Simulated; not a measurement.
Method: DFT r2SCAN, scalar-relativistic, plane waves, PAW. Settings: cutoff 500 eV, Γ-centred meshes no coarser than 0.19 Å⁻¹ for metals and 0.3 Å⁻¹ for insulators (2π included), Gaussian smearing.

These are static lattice energies at zero pressure. Larger cells and other orderings weren't all tried, so the list isn't exhaustive. For metals, differences of a few meV/atom aren't resolved. No run is spin-polarised.

18 distinct structures were compared, and only named types are asked about.

Problem. Which is lower for Nb, the fcc or the indium (bct) structure, and by how much?

Solution. The indium (bct) structure, by 196 meV/atom. It takes 18.4 Å³/atom against 18.7.

Problem. Which is lower for Nb, the dhcp or the alpha-mercury structure, and by how much?

Solution. The alpha-mercury structure, by 23 meV/atom. It takes 18.5 Å³/atom against 18.6.

Problem. Which is lower for Nb, the bcc or the samarium (9R) structure, and by how much?

Solution. The bcc structure, by 302 meV/atom. It takes 18.0 Å³/atom against 18.6.

Run times: 27 of the runs behind this (r2SCAN cell relaxation) needed 6.2 s to 9.3 min of wall time each (median 1.8 min), on 1 to 8 threads of various Arm Neoverse and Intel Xeon processors (where recorded). Some hosts were shared, so the times are rough. The program was a development build.
